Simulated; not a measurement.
SnS from a database of computed structures, 4 atoms and 40 valence electrons in a cell of about 96 Å³, was run 9 times, each time on 1 × NVIDIA H100 80GB HBM3 with 4 threads of AMD EPYC 7R13 Processor (Zen 3) (shared host).

| run | k mesh | irreducible k | cutoff (eV) | plane waves | bands | SCF iterations | wall time | peak host memory (GiB) |
| --- | --- | --- | --- | --- | --- | --- | --- | --- |
| G0W0, r2SCAN, 285 empty bands, 120 eV | 4×4×4 | 21 | 500 | 2461 | 24 | 6 | 55 s | 2.1 |
| G0W0, r2SCAN, 708 empty bands, 220 eV | 4×4×4 | 21 | 500 | 2461 | 24 | 6 | 92 s | 3.9 |
| G0W0, r2SCAN, 1300 empty bands, 300 eV | 4×4×4 | 21 | 500 | 2461 | 24 | 6 | 3.3 min | 6.9 |
| G0W0, HSE06, 708 empty bands, 220 eV | 4×4×4 | 21 | 420 | 1889 | 24 | 14 | 4.7 min | 3.9 |
| G0W0, PBE, 708 empty bands, 220 eV | 4×4×4 | 21 | 420 | 1889 | 24 | 6 | 68 s | 3.5 |
| G0W0, PBE0, 708 empty bands, 220 eV | 4×4×4 | 21 | 420 | 1889 | 24 | 14 | 4.8 min | 3.7 |
| G0W0, r2SCAN, 708 empty bands, 220 eV, plasmon pole | 4×4×4 | 21 | 500 | 2461 | 24 | 6 | 110 s | 5.3 |
| G0W0, r2SCAN, 155 empty bands, 80 eV | 6×6×6 | 52 | 500 | 2461 | 24 | 6 | 4.1 min | 2.2 |
| G0W0, r2SCAN, 708 empty bands, 220 eV, norm-conserving | 4×4×4 | 21 | 1220 | 9269 | 24 | 8 | 2.5 min | 5.4 |

The slowest run (G0W0, PBE0, 708 empty bands, 220 eV) took about 5 times as long as the quickest (G0W0, r2SCAN, 285 empty bands, 120 eV).
